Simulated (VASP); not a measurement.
Set up this calculation in VASP 6.6.1, as the native input.

```yaml
Task: relaxation of cell and atoms
Functional: LDA
Potentials_or_basis: VASP PAW LDA potentials, release 64 (Be, B)
Cutoff: 600 eV
k_mesh: 16 × 16 × 16
Occupations: fermi-dirac, width 0.15 eV
Spin: no spin polarisation
Dipole_correction: no
Further_INCAR_settings: ALGO = Normal; EDIFF = 1e-07; IBRION = 2; EDIFFG = -0.001; NSW = 80; ISIF = 3
```

The structure of Be2B lies in POSCAR:

```
Be2B
1.0
    0.0000000000      2.2533680742      2.2533680742
    2.2533680742      0.0000000000      2.2533680742
    2.2533680742      2.2533680742      0.0000000000
Be B
2 1
Direct
    0.2500000000      0.2500000000      0.2500000000
    0.7500000000      0.7500000000      0.7500000000
    0.0000000000      0.0000000000      0.0000000000
```

The cell isn't the ideal one: cell and atoms relaxed tightly for response.

These files were run (other wordings do the same):

INCAR

```
SYSTEM = Be2B
PREC = Accurate ; ENCUT = 600
EDIFF = 1E-7 ; ISMEAR = -1
SIGMA = 0.15 ; LREAL = .FALSE.
LASPH = .TRUE. ; NELM = 100
ALGO = Normal ; ISIF = 3
LWAVE = .FALSE. ; LCHARG = .FALSE.
GGA = CA ; IBRION = 2
NSW = 80 ; EDIFFG = -0.001
```

KPOINTS

```
Automatic mesh
0
G
  16 16 16
  0 0 0
```

Potentials or basis: VASP PAW LDA potentials, release 64 (Be, B).

Launch:

```bash
$ cat potpaw_LDA.64/Be/POTCAR potpaw_LDA.64/B/POTCAR > POTCAR
$ mpirun -np 1 vasp_std > vasp.out
```

It gave:

```yaml
Relaxed_volume: 7.65 Å³/atom
Relaxed_cell: a = 3.190 Å, b = 3.190 Å, c = 3.190 Å, α = 60.00°, β = 60.00°, γ = 60.00°
Space_group_after_relaxing_to_0.05_Å: Fm-3m (No. 225)
Energy_gained_by_relaxing: 0.0 meV/atom
Ionic_steps: 3
Pressure_after_relaxing: 0.0 GPa
Band_gap_on_the_k_mesh: none (metal or under the smearing width)
```

Wall time 48 s on 1 thread of Intel(R) Xeon(R) Platinum 8559C (Emerald Rapids), on a shared host, peak memory 0.15 GiB.
